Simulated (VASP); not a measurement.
# GaS in VASP: single point with LDA

Aim: the single point of GaS with LDA.

All numbers are computed with VASP 6.6.1; they aren't measurements. Logs are shortened: lines on timing, memory, paths and dates and some standing lists are left out, and cuts for length are marked.

## Step 1: Starting point

The cell holds a slab with vacuum, 4 atoms: a = 3.585 Å, b = 3.585 Å, c = 19.650 Å, α = 90.00°, β = 90.00°, γ = 120.00°.

## Step 2: Single point, LDA

File INCAR:

```
SYSTEM = GaS
PREC     = Accurate       ! precision mode
ENCUT    = 400            ! plane-wave cutoff, eV
EDIFF    = 1E-7           ! SCF threshold, eV
ISMEAR   = 0              ! smearing method
SIGMA    = 0.05           ! smearing width, eV
LREAL    = .FALSE.        ! projectors in reciprocal space
LASPH    = .TRUE.         ! aspherical terms in the spheres
NELM     = 120            ! most SCF steps
ALGO     = Normal         ! electronic algorithm
ISIF     = 2              ! what is computed and relaxed
LWAVE    = .FALSE.        ! write WAVECAR
LCHARG   = .FALSE.        ! write CHGCAR
LDIPOL   = .TRUE.       
IDIPOL   = 3            
DIPOL    = 0.5 0.5 0.500
GGA      = CA             ! functional
NBANDS   = 31             ! bands
LVHAR    = .TRUE.       
LVACPOTAV= .TRUE.
```

File KPOINTS:

```
regular mesh
0
G
  9 9 1
  0 0 0
```

File POSCAR:

```
GaS
1.0
    3.5850000000      0.0000000000      0.0000000000
   -1.7925000000      3.1047010700      0.0000000000
    0.0000000000      0.0000000000     19.6500000000
S Ga
2 2
Direct
    0.3333333333      0.6666666667      0.3816793893
    0.3333333333      0.6666666667      0.6183206107
    0.6666666667      0.3333333333      0.4368956743
    0.6666666667      0.3333333333      0.5631043257
```

Potentials or basis: VASP PAW LDA potentials, release 64 (S, Ga_d).

The run is started by

```bash
$ cat potpaw_LDA.64/S/POTCAR potpaw_LDA.64/Ga_d/POTCAR > POTCAR
$ mpirun -np 1 vasp_std > vasp.out
```

OUTCAR:

```text
SYSTEM = GaS
   PREC = Accurate
   ENCUT = 400
   EDIFF = 1E-7
   ISMEAR = 0
   LREAL = .FALSE.
   LASPH = .TRUE.
   NELM = 120
   ISIF = 2
   GGA = CA

 Found     12 irreducible k-points:

 Following reciprocal coordinates:
            Coordinates               Weight
  0.000000  0.000000  0.000000      1.000000
  0.111111 -0.000000  0.000000      6.000000
  0.222222  0.000000  0.000000      6.000000
  0.333333 -0.000000  0.000000      6.000000
  0.444444  0.000000  0.000000      6.000000
  0.111111  0.111111  0.000000      6.000000
   k-points           NKPTS =     12   k-points in BZ     NKDIM =     12   number of bands    NBANDS=     31
   number of dos      NEDOS =    301   number of ions     NIONS =      4
   total plane-waves  NPLWV =  73728
   dimension x,y,z NGX =    24 NGY =   24 NGZ =  128
   dimension x,y,z NGXF=    48 NGYF=   48 NGZF=  256
   ions per type =               2   2
   NGX,Y,Z   is equivalent  to a cutoff of  11.13, 11.13, 10.83 a.u.
   NGXF,Y,Z  is equivalent  to a cutoff of  22.26, 22.26, 21.66 a.u.
 SYSTEM =  GaS
   PREC   = accura    normal or accurate (medium, high low for compatibility)
   ISTART =      0    job   : 0-new  1-cont  2-samecut
   ICHARG =      2    charge: 1-file 2-atom 10-const
   ISPIN  =      1    spin polarized calculation?
   LNONCOLLINEAR =      F non collinear calculations
   LSORBIT =      F    spin-orbit coupling
   LASPH  =      T    aspherical Exc in radial PAW
   ENCUT  =  400.0 eV  29.40 Ry    5.42 a.u.   5.85  5.85 32.04*2*pi/ulx,y,z
   NELM   =    120;   NELMIN=  2; NELMDL= -5     # of ELM steps
   EDIFF  = 0.1E-06   stopping-criterion for ELM
   LREAL  =      F    real-space projection
   EDIFFG = 0.1E-05   stopping-criterion for IOM
   NSW    =      0    number of steps for IOM
   IBRION =     -1    ionic relax: 0-MD 1-quasi-New 2-CG
   NFREE  =      0    steps in history (QN), initial steepest desc. (CG)
   ISIF   =      2    stress and relaxation
   ISYM   =      2    0-nonsym 1-usesym 2-fastsym
   POTIM  = 0.5000    time-step for ionic-motion
   TEBEG  =    0.0;   TEEND  =   0.0 temperature during run
   PSTRESS=    0.0 pullay stress
   NELECT =      38.0000    total number of electrons
   NUPDOWN=      -1.0000    fix difference up-down
   EMIN   =  10.00;   EMAX   =-10.00  energy-range for DOS
   EFERMI =   0.00;   METHOD = LEGACY
   ISMEAR =     0;   SIGMA  =   0.05  broadening in eV -4-tet -1-fermi 0-gaus
   EFERMI_NEDOS =   21; number of points for ismear=-14 and -15
   IALGO  =     38    algorithm
   IMIX   =      4    mixing-type and parameters
     AMIX     =   0.40;   BMIX     =  1.00
     AMIX_MAG =   1.60;   BMIX_MAG =  1.00
  volume/ion in A,a.u.               =      54.68       368.98
  Fermi-wavevector in a.u.,A,eV,Ry     =   0.913508  1.726279 11.354011  0.834496
  Thomas-Fermi vector in A             =   2.038027
   LORBIT       =      0    0 simple, 1 ext, 2 COOP (PROOUT), +10 PAW based schemes
   GGA     = CA    functional components
   LHFCALC =     F    Hartree Fock is set to
   AEXX    =    0.0000 exact exchange contribution
   IVDW    =     0    specifies the selected vdW correction
   LEPSILON=     F    determine dielectric tensor
   LRPA    =     F    only Hartree local field effects (RPA)
 non-spin polarized calculation
 Gauss-broadening in eV      SIGMA  =   0.05
  energy-cutoff  :      400.00
  volume of cell :      218.71
 maximum number of plane-waves:      3996
 NGX is ok and might be reduce to    24
   NGX = 11   NGY = 11   NGZ = 65

 dipolmoment           0.000000      0.000000     -0.000000 electrons x Angstroem

 number of electron      37.9999979 magnetization

 dipolmoment           0.000000      0.000000      0.000000 electrons x Angstroem

 Free energy of the ion-electron system (eV)
  ---------------------------------------------------
  ext. energy  EPLUGINS =         0.00000000
  ---------------------------------------------------
  free energy    TOTEN  =       -19.04579465 eV

  energy without entropy =      -19.04579465  energy(sigma->0) =      -19.04579465

 E-fermi :  -2.4568     XC(G=0):  -4.3675

 val. band max:       -2.6813196708   @ k =   0.1111   0.1111   0.0000
 cond. band min:      -0.2506021225   @ k =   0.0000   0.0000   0.0000
 fundamental gap:      2.4307175483
 Fermi energy:        -2.4567903905

 k-point     1 :       0.0000    0.0000    0.0000
  band No.  band energies     occupation
      1     -17.0402      2.00000
      2     -16.9294      2.00000
      3     -16.9294      2.00000
      4     -16.8808      2.00000
      5     -16.8808      2.00000
      6     -16.8434      2.00000
[... 23 lines left out ...]
     30       5.7793      0.00000
     31       6.8744      0.00000

 k-point     2 :       0.1111   -0.0000    0.0000
  band No.  band energies     occupation
      1     -17.0521      2.00000
      2     -16.9539      2.00000
      3     -16.9398      2.00000
      4     -16.9246      2.00000
      5     -16.8730      2.00000
      6     -16.8478      2.00000
[... 23 lines left out ...]
     30       5.8035      0.00000
     31       6.5261      0.00000

 k-point     3 :       0.2222    0.0000    0.0000
  band No.  band energies     occupation
      1     -17.1000      2.00000
      2     -17.0239      2.00000
      3     -16.9719      2.00000
      4     -16.9156      2.00000
      5     -16.8574      2.00000
      6     -16.8534      2.00000
[... 23 lines left out ...]
     30       5.9612      0.00000
     31       6.1123      0.00000

 k-point     4 :       0.3333   -0.0000    0.0000
  band No.  band energies     occupation
      1     -17.1550      2.00000
      2     -17.0867      2.00000
      3     -16.9698      2.00000
      4     -16.9101      2.00000
      5     -16.8674      2.00000
      6     -16.8312      2.00000
[... 23 lines left out ...]
     30       6.6626      0.00000
     31       7.1698      0.00000

 k-point     5 :       0.4444    0.0000    0.0000
  band No.  band energies     occupation
      1     -17.1869      2.00000
      2     -17.1193      2.00000
      3     -16.9662      2.00000
      4     -16.9088      2.00000
      5     -16.8735      2.00000
      6     -16.8169      2.00000
[... 23 lines left out ...]
     30       7.0146      0.00000
     31       7.4431      0.00000

 k-point     6 :       0.1111    0.1111    0.0000
  band No.  band energies     occupation
      1     -17.0835      2.00000
      2     -17.0020      2.00000
      3     -16.9703      2.00000
      4     -16.9187      2.00000
      5     -16.8605      2.00000
      6     -16.8532      2.00000
[... 23 lines left out ...]
     30       5.9159      0.00000
     31       5.9971      0.00000

 [... further k-points ...]

------------------------ aborting loop because EDIFF is reached ----------------------------------------

  FORCE on cell =-STRESS in cart. coord.  units (eV):
  Direction    XX          YY          ZZ          XY          YZ          ZX
  --------------------------------------------------------------------------------------
  -------------------------------------------------------------------------------------
  Total       -1.7023380     -1.7023380     -1.8295959      0.0000000      0.0000000     -0.0000000
  in kB      -12.4705287    -12.4705287    -13.4027601      0.0000000      0.0000000     -0.0000000
  external PRESSURE =     -12.7812725 kB  Pullay stress =       0.0000000 kB

 VOLUME and BASIS-vectors are now :
 -----------------------------------------------------------------------------
  energy-cutoff  :      400.00
  volume of cell :      218.71
      direct lattice vectors                 reciprocal lattice vectors
     3.585000000  0.000000000  0.000000000     0.278940028  0.161046100  0.000000000
    -1.792500000  3.104701070  0.000000000     0.000000000  0.322092201  0.000000000
     0.000000000  0.000000000 19.650000000     0.000000000  0.000000000  0.050890585

 POSITION                                       TOTAL-FORCE (eV/Angst)
 -----------------------------------------------------------------------------------
     -0.00000      2.06980      7.50000        -0.000000      0.000000      0.275586
     -0.00000      2.06980     12.15000        -0.000000     -0.000000     -0.275586
      1.79250      1.03490      8.58500         0.000000      0.000000      0.174922
      1.79250      1.03490     11.06500         0.000000      0.000000     -0.174922
 -----------------------------------------------------------------------------------
    total drift:                                0.000001     -0.000001      0.000000

  FREE ENERGIE OF THE ION-ELECTRON SYSTEM (eV)
  ---------------------------------------------------
  free  energy   TOTEN  =       -19.0457946499 eV

  energy  without entropy=      -19.0457946499  energy(sigma->0) =      -19.04579465

 vacuum level on the upper side and lower side of the slab         3.743         3.743
```

Wall time 50 s (1 thread of AMD EPYC 9R45 (Zen 5), shared host); peak memory 0.19 GiB.

These settings aren't checked as converged: the numbers below hold their error.

Results:

* Free energy: -19.0458 eV
* Largest force: 0.276 eV/Å
* Band gap on the k mesh: 2.43 eV, indirect (least direct gap 2.56 eV)
* Ionisation potential of the upper face: 6.42 eV
